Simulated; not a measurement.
A 3-atom cell of MgBr2 started from a crystallographic database, relaxed with r2SCAN+rVV10, was run in a PAW code under altered settings. All numbers are computed, without spin polarisation but where a row says otherwise.

```yaml
crystal:
  lattice:
    - [3.82723, 0.00000, 0.00000]
    - [-1.91361, 3.31448, 0.00000]
    - [0.00000, 0.00000, 6.27047]
  atoms:
    - { symbol: Mg, position: [0.00000, 0.00000, 0.00000] }
    - { symbol: Br, position: [0.33333, 0.66667, 0.23920] }
    - { symbol: Br, position: [0.66667, 0.33333, 0.76080] }
```

The base run's other keys:
```yaml
kpoints:
  mp_grid: { grid: [6, 6, 2] }
hamiltonian:
  xc: hse06
scf:
  occupations: { method: fixed }
  n_extra_bands: 4
```

It takes 14 iterations with 1545 plane waves at 420 eV and 14 k points, and leaves a mean stress of +0.74 GPa. The gap over this mesh is 5.588 eV.

Outcomes, with energy and stress as changes against the base:

| setting | outcome | ΔF (meV/atom) | Δ mean stress (GPa) | gap on the mesh (eV) | iterations |
| --- | --- | --- | --- | --- | --- |
| hamiltonian.xc: hf | converged | – | +2.6 | 12.554 | 21 |
| PBE hybrid, exx coeff 1.5, omega 0.5 1/Å | refused | – | – | – | – |
| PBE hybrid, exx coeff -0.2, unscreened | refused | – | – | – | – |
| PBE hybrid, exx coeff 0.4, omega 0.3 1/Å | converged | – | -0.5 | 5.987 | 15 |
| scf.eigensolver.kind: dense | converged | 0.0 | 0.0 | 5.588 | 12 |
| scf.occupations: tetrahedron | refused | – | – | – | – |

A dash marks a value that wasn't obtained or can't be compared. Stress is positive in compression. The base's mesh is coarse for a hybrid, so its own values aren't converged.

- hamiltonian.xc: hf. The mean stress moves by +2.6 GPa and the gap on the mesh by +6.966 eV (to 12.554). It's another functional on the same cell, so totals aren't comparable.
- PBE hybrid, exx coeff 1.5, omega 0.5 1/Å. It is rejected at once. Error: invalid value for `hamiltonian.xc.exx.coeff`: must be finite and in (0, 1]; got 1.5
- PBE hybrid, exx coeff -0.2, unscreened. It is rejected at once. Error: invalid value for `hamiltonian.xc.exx.coeff`: must be finite and in (0, 1]; got -0.2
- PBE hybrid, exx coeff 0.4, omega 0.3 1/Å. That is 40 % exact exchange, screened with ω = 0.3 1/Å, against HSE06's 25 % screened at 0.208 1/Å. The mean stress moves by -0.5 GPa and the gap on the mesh by +0.399 eV (to 5.987). Totals of different functionals aren't comparable.
- scf.occupations: tetrahedron. The program doesn't start. Error: 2 input errors — fix all and re-run

Within 1 meV an atom, 0.1 GPa and 0.005 eV of the base stay: scf.eigensolver.kind: dense.

The runs are scalar-relativistic, without spin-orbit coupling.

The program warns that its thresholds are loose for a hybrid's stress.

The meshes of the hybrids are coarse, so their gaps aren't converged to the digits shown.
